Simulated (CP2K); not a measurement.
The system is Sc3InC.

```
In Sc C
1.0
     4.55062    0.00000    0.00000
     0.00000    4.55062    0.00000
     0.00000    0.00000    4.55062
In Sc C
1 3 1
Direct
  0.00000 0.00000 0.00000
  0.50000 0.50000 0.00000
  0.00000 0.50000 0.50000
  0.50000 0.00000 0.50000
  0.50000 0.50000 0.50000
```

The cell comes from a database or a generator and needn't be the stable form of this composition.

| Item | Value |
| --- | --- |
| Program | CP2K 2026.2 |
| Task | single point |
| Functional | PBE |
| Potentials or basis | POTENTIAL_UZH In GTH-PBE-q13, Sc GTH-PBE-q11, C GTH-PBE-q4; TZVP-MOLOPT-PBE-GTH basis |
| Density cutoff | 6123 eV |
| k mesh | 6 × 6 × 6 |
| Occupations | fermi-dirac, width 0.05 eV |
| Spin | no spin polarisation |

On this cell: pressure 0.1 GPa; largest force zero by symmetry; band gap on the k mesh none (metal or under the smearing width).

The same run follows on a disturbed copy (atoms moved at random, drawn with an rms of 0.05 Å):

```
CELL_PARAMETERS angstrom
4.55062 0.00000 0.00000
0.00000 4.55062 0.00000
0.00000 0.00000 4.55062
ATOMIC_POSITIONS crystal
In 0.00268 0.99776 0.00571
Sc 0.49487 0.49478 0.98797
Sc 0.00301 0.51426 0.49643
Sc 0.50305 0.99356 0.49086
C 0.48556 0.49437 0.50204
```

What changes?

The energy (extrapolated to zero smearing) moves by +13.2 meV/atom; pressure 0.4 GPa; largest force 0.665 eV/Å; band gap on the k mesh none (metal or under the smearing width).

Forces on the atoms (eV/Å):
```
In  -0.129  0.072 -0.226
Sc   0.097 -0.002  0.433
Sc  -0.405 -0.528 -0.016
Sc  -0.117  0.313  0.139
C    0.556  0.137 -0.332
```

Stress tensor (GPa, compression positive):
```
 0.61 -0.03  0.07
-0.03  0.11 -0.11
 0.07 -0.11  0.45
```

Caveats: the basis of atomic orbitals isn't converged, which shifts pressures, moduli and gaps.

Of two timed runs behind this (PBE single point; inputs of 5 atoms), the shorter needed 1.9 min of wall time and the longer 3.3 min, on one thread of Intel Xeon 6975P-C (Granite Rapids). Launch command: `OMP_NUM_THREADS=1 cp2k.psmp -i sc3inc_scf.inp -o sc3inc_scf.out`. The hosts were shared with other jobs.
